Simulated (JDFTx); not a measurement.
# AlP under changes of volume

One of the cells (20.246 Å³/atom); the others are scaled copies at fixed shape and fractional positions:

```
CELL_PARAMETERS angstrom
0.00000 2.72550 2.72550
2.72550 0.00000 2.72550
2.72550 2.72550 0.00000
ATOMIC_POSITIONS crystal
P 0.75000 0.75000 0.75000
Al 0.00000 0.00000 0.00000
```

- Program: JDFTx 1.7.0 (patched build)
- Functional: RPBE
- Potentials or basis: PseudoDojo-SR-PBE-0.5-standard
- Cutoff: 599 eV
- Density cutoff: 4789 eV
- k mesh: 8 × 8 × 8
- Occupations: fermi-dirac, width 0.05 eV
- Spin: no spin polarisation

```csv
volume (Å³/atom),energy over the lowest point (meV/atom),pressure (GPa),gap on the mesh (eV)
19.031,56.33,9.8,1.53
19.436,34.56,7.4,1.58
19.841,?,?,?
20.246,7.80,3.3,1.67
20.651,1.76,1.5,1.71
21.056,0.00,-0.1,1.75
21.461,2.12,-1.6,1.78
```

Q: What does the run at 19.841 Å³/atom give?

A: Energy over the lowest point 18.57 meV/atom; pressure 5.3 GPa; gap on the mesh 1.62 eV.

Worked out: A Birch-Murnaghan fit of order 3 (a polynomial in V^(-2/3)) to the other rows has its minimum at 21.03 Å³/atom with B0 = V·E''(V) = 80 GPa and B' = 4.1. It gives 18.57 meV/atom at 19.841 Å³/atom, against the run's 18.57, and -dE/dV = 5.3 GPa, against 5.3. A straight line through the other rows of the gap, of slope 2.1 eV per unit of ln V, gives 1.62 eV, against the run's 1.62.

Energies are extrapolated to zero smearing.

Caveats: the potentials were made for another functional, which shifts forces and pressure.

A mesh can miss the band edges.

Timing: 7 timed runs behind this (RPBE equation of state; inputs of 2 atoms) took 16 to 18 s of wall time each (median 17 s), on one thread of Intel Xeon Platinum 8488C (Sapphire Rapids). Launch command: `jdftx -c 1 -i AlP.in -o AlP.out`. The hosts were shared with other jobs, which can slow a run.
